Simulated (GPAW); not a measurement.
# FeCu in GPAW: the effect of functional

FeCu:

```
CELL_PARAMETERS angstrom
1.43827 -1.98793 0.00000
1.43827 1.98793 0.00000
0.00000 0.00000 4.13814
ATOMIC_POSITIONS crystal
Cu 0.50000 0.50000 0.50000
Fe 0.00000 0.00000 0.00000
```

The cell comes from a database or a generator and needn't be the stable form of this composition.

Alike in all runs:

```yaml
Program: GPAW 26.7.0
Task: band structure
Cutoff: 600 eV
Basis: pw
k_mesh: 8 × 8 × 5
Occupations: fermi-dirac, width 0.05 eV
Spin: collinear spin, ferromagnetic start
Starting_moments: "[0.6, 3.0] μB"
```

Question: One run gave: pressure -5.1 GPa. Which functional did it use?
A. PBEsol
B. revPBE
C. BLYP
D. LDA
E. RPBE

Answer: A.

```tsv
functional	potentials or basis	pressure (GPa)
LDA	the program's PAW data sets (release 1.2.1) made for this functional	-13.3
PBEsol	PAW data sets generated in the run's folder for this functional	-5.1
RPBE	the program's PAW data sets (release 1.2.1) made for this functional	8.6
revPBE	the program's PAW data sets (release 1.2.1) made for this functional	7.1
BLYP	PAW data sets generated in the run's folder for this functional	9.1
```

Caveats: with these Cu and Au data sets, volumes or pressures lay over 1.5 % or 2 GPa off other programs in two to four cells of ten.

Runs at the PBE level aren't shown here.

Wall times with 2 atoms in the input: revPBE band structure, 1.7 min; RPBE band structure, 1.7 min; LDA band structure, 1.7 min; PBEsol band structure, 1.8 min; BLYP band structure, 1.8 min. They ran on one thread of Arm Neoverse V1. The times give a sense of scale, and aren't a controlled comparison. The hosts were shared with other jobs, which can slow a run.
